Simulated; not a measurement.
I need a comparison of magnetic orders of CuNi, space group P-6m2. Use the program through its Python package. Level of theory (first run): LDA, PAW, the default cutoff (420 eV here), 12×12×6 k-points, Methfessel-Paxton smearing of 0.15 eV, collinear spin.

```xyz
2
Lattice="2.4716 0.0000 0.0000 -1.2358 2.1404 0.0000 0.0000 0.0000 4.1000" Properties=species:S:1:pos:R:3 pbc="T T T"
Cu    0.0000    0.0000    2.0500
Ni    1.2358    0.7135    0.0000
```

Script `run_orders.py`:
```python
"""Ferro, antiferro and non-magnetic states of CuNi."""

import dft as az
import numpy as np

XC = "lda"
MESH = (12, 12, 6)
SIGMA = 0.15


def count_gap(report):
    # lowest empty less highest filled band, counting bands; zero where they overlap
    return max(report.get("gap_by_band_count_ev") or 0.0, 0.0)

CELL = [
    (2.47156421, 0.0, 0.0),
    (-2.47156421, 4.28087478, 0.0),
    (0.0, 0.0, 4.0999737),
]
ATOMS = [
    ("Cu", (0.0, 0.0, 0.5)),
    ("Ni", (2 / 3, 1 / 6, 0.0)),
    ("Cu", (0.0, 0.5, 0.5)),
    ("Ni", (2 / 3, 2 / 3, 0.0)),
]


def with_moments(moments):
    crystal = az.Crystal(lattice=az.Lattice.of(CELL))
    for (symbol, position), moment in zip(ATOMS, moments):
        crystal = crystal.atom(symbol, position, moment=moment or None)
    return crystal


def main() -> None:
    # starting moments in muB, one an atom
    orders = {
        "FM": [0, 1.2, 0, 1.2],
        "AFM": [0, 1.2, 0, -1.2],
    }

    rows = []
    for label, moments in orders.items():
        calculation = (
            with_moments(moments).calculation()
            .functional(XC)
            .kpoints(mesh=MESH)
            .occupations(az.OccupationsMethod.METHFESSEL_PAXTON, width=SIGMA)  # smearing steadies the SCF of a metal
            .spin("collinear")
            .band_table()  # levels at the mesh points
        )
        rep = calculation.run(threads=1, pin="off").report
        rows.append((label, rep["free_energy_ev"], rep["magnetization_mub"], rep["absolute_magnetization_mub"], max(abs(m) for m in rep["site_moments_mub"]), count_gap(rep)))
        print(label, "site moments:", [round(m, 2) for m in rep["site_moments_mub"]])

    # the same cell with no spin polarisation
    plain = (
        with_moments([0] * len(ATOMS)).calculation()
        .functional(XC)
        .kpoints(mesh=MESH)  # the mesh must be finer for metals
        .occupations(az.OccupationsMethod.METHFESSEL_PAXTON, width=SIGMA)  # fractional filling near the Fermi level
        .band_table()
    )
    rep = plain.run(threads=1, pin="off").report
    rows.append(("NM", rep["free_energy_ev"], 0.0, 0.0, 0.0, count_gap(rep)))

    lowest = min(row[1] for row in rows)
    rows = [(row[0], 1000 * (row[1] - lowest) / 2, *row[2:]) for row in sorted(rows, key=lambda row: row[1])]
    print("         order  meV/magnetic atom         net muB    absolute muB  largest site muB  gap by band count eV")
    for row in rows:
        print(f"{str(row[0]):>14s}  {row[1]:17.2f}  {row[2]:14.3f}  {row[3]:14.3f}  {row[4]:16.3f}  {row[5]:20.3f}")
    print("lowest of these starts:", rows[0][0])


if __name__ == "__main__":
    main()
```

```console
$ python run_orders.py
DeckWarning: basis.ecutwfc = 420 eV, auto-derived from the records' recommended cutoffs: set by Cu (normal level)
RunWarning: the starting moments were not kept: the SCF closed with an absolute magnetisation of 2.1e-5 μB, where they sum to 2.4 μB in size (2 sites). That is at most 0.1 of that sum. Measured as [...]
FM site moments: [-0.0, 0.0, -0.0, 0.0]
AFM site moments: [-0.0, -0.0, 0.0, 0.0]
         order  meV/magnetic atom         net muB    absolute muB  largest site muB  gap by band count eV
            FM               0.00           0.000           0.000             0.000                 0.000
           AFM               0.00           0.000           0.000             0.000                 0.000
            NM               0.00           0.000           0.000             0.000                 0.000
lowest of these starts: FM
```
(Warnings from the package without file and line, shortened, repeats left out.)

Caveats:
- The SCF didn't keep the moments it started from (some shrank, vanished or turned); what is printed is the state reached.
- A gap by band count of zero or less means overlapping bands, a metal.
- The structure comes from a database of computed cells and needn't be a stable or known phase.
- Gaps and levels are Kohn-Sham values on a finite set of k-points.
- Each row is the state reached from that start at the given structure, not necessarily the lowest of its order; other orders weren't tried.
- The whole script took 3.9 min on 1 thread of Arm Neoverse V2 (shared host), peak memory 0.84 GiB.

(Lines on the test bed's own set-up are left out of the output.)
